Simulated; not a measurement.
The system is LaGe3Ir.

```
Ir La Ge
1.0
    -2.22362    2.22362    5.05176
     2.22362   -2.22362    5.05176
     2.22362    2.22362   -5.05176
Ir La Ge
1 1 3
Direct
  0.23877 0.23877 0.00000
  0.57853 0.57853 0.00000
  0.00049 0.00049 0.00000
  0.84263 0.34263 0.50000
  0.34263 0.84263 0.50000
```

The cell is a database's computed one.

* Program: an electronic-structure code
* Task: relaxation of cell and atoms
* Functional: BLYP
* Potentials or basis: built-in PAW
* Cutoff: 420 eV (not typed: the program's choice for these potentials)
* k mesh: 8 × 8 × 8
* Occupations: fermi-dirac, width 0.05 eV
* Spin: no spin polarisation

At the start: volume 19.98 Å³/atom.

Q: Where does the relaxation end?

A: It ends after 8 steps and the volume is 21.70 Å³/atom (+8.6 %); space group I4mm (No. 107, to 0.05 Å).

Step by step:
```csv
step,energy change (eV),largest force (eV/Å),volume (Å³)
1,0.0000,0.2180,99.91
2,-0.1689,0.1296,112.28
3,-0.2063,0.0405,108.95
4,-0.2073,0.0097,108.40
5,-0.2092,0.0101,108.40
6,-0.2092,0.0017,108.40
7,-0.2092,0.0010,108.48
8,-0.2093,0.0010,108.48
```

Final structure:
```yaml
crystal:
  lattice:
    - [-2.28478, 2.28478, 5.19518]
    - [2.28478, -2.28478, 5.19518]
    - [2.28478, 2.28478, -5.19518]
  atoms:
    - { symbol: Ir, position: [0.23973, 0.23973, 0.00000] }
    - { symbol: La, position: [0.57621, 0.57621, 0.00000] }
    - { symbol: Ge, position: [0.00369, 0.00369, 0.00000] }
    - { symbol: Ge, position: [0.84170, 0.34170, 0.50000] }
    - { symbol: Ge, position: [0.34170, 0.84170, 0.50000] }
```

Caveat: the plane-wave basis is chosen anew once the cell has moved, so the energies of steps on either side of that aren't comparable; the PAW data sets come from PBE, with cores solved anew for the run's functional, which leaves a small shift of forces and pressure.

Run time: a run of the BLYP cell relaxation behind this (5 atoms in its input) needed 3.1 min on one thread of Intel Xeon at 2.3 GHz, with a peak memory of 0.61 GiB. The command was `dft run input.yaml --threads 1 --pin off --max-ram 3584MiB --backend cpu --events-out ev --progress --plain --runs-dir out`. The host was shared with other jobs. The program was a development build.
